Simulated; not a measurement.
**Ga₂Se₃: field gradients at two levels of theory**

Cell: a structure deposited in the COD, ions relaxed with PBE at fixed cell.

Space group Cc (No. 9); a = 6.6600, b = 11.6500, c = 6.6600 Å, β = 108.12°.

| site | Wyckoff | site symmetry | x | y | z |
| --- | --- | --- | --- | --- | --- |
| Ga1 | 4a | 1 | 0.5298 | 0.2524 | 0.0048 |
| Ga3 | 4a | 1 | 0.4996 | 0.9144 | 0.0017 |
| Se5 | 4a | 1 | 0.6396 | 0.7362 | 0.8940 |
| Se7 | 4a | 1 | 0.6722 | 0.0783 | 0.8880 |
| Se9 | 4a | 1 | 0.1290 | 0.9199 | 0.8591 |

One atom of each set is listed; the run and its k-mesh use a cell of 10 atoms with edges of 6.71, 6.71, 6.66 Å.

First run. All values are calculated (DFT, PBE, plane waves and PAW, scalar-relativistic, 420 eV cutoff, Γ-centred 8×8×7 k-points, Fermi–Dirac smearing 0.02 eV), not measured.

| site | V_zz (10²¹ V/m²) | η |
| --- | --- | --- |
| Ga1 | -4.47 | 0.36 |
| Ga3 | -5.10 | 0.18 |
| Se5 | -17.42 | 0.07 |
| Se7 | -15.92 | 0.03 |
| Se9 | -33.8 | 0.37 |

Second run. The same atoms and settings, except that spin–orbit coupling is included (fully relativistic PAW files).

(1) Given the first result, estimate the second.

Results:

(1) 

```json
{"site": "Ga1", "V_zz": "-4.46", "η": "0.36", "change of V_zz": "+0.01"}
{"site": "Ga3", "V_zz": "-5.09", "η": "0.18", "change of V_zz": "+0.01"}
{"site": "Se5", "V_zz": "-17.44", "η": "0.07", "change of V_zz": "-0.02"}
{"site": "Se7", "V_zz": "-15.93", "η": "0.03", "change of V_zz": "-0.01"}
{"site": "Se9", "V_zz": "-33.8", "η": "0.37", "change of V_zz": "+0.04"}
```

The largest change of V_zz is on Se9, by 0.04.

Of two timed runs behind this (inputs of 10 atoms), the shorter needed 2.3 min of wall time and the longer 7.8 min, on 4 threads of AMD EPYC 9R14 (Zen 4). Launch command: `dft run input.yaml --threads 4 --pin off --max-ram 8192MiB --backend cpu --events-out ev --progress --plain --runs-dir out`. The hosts were shared, and the program was a development build.
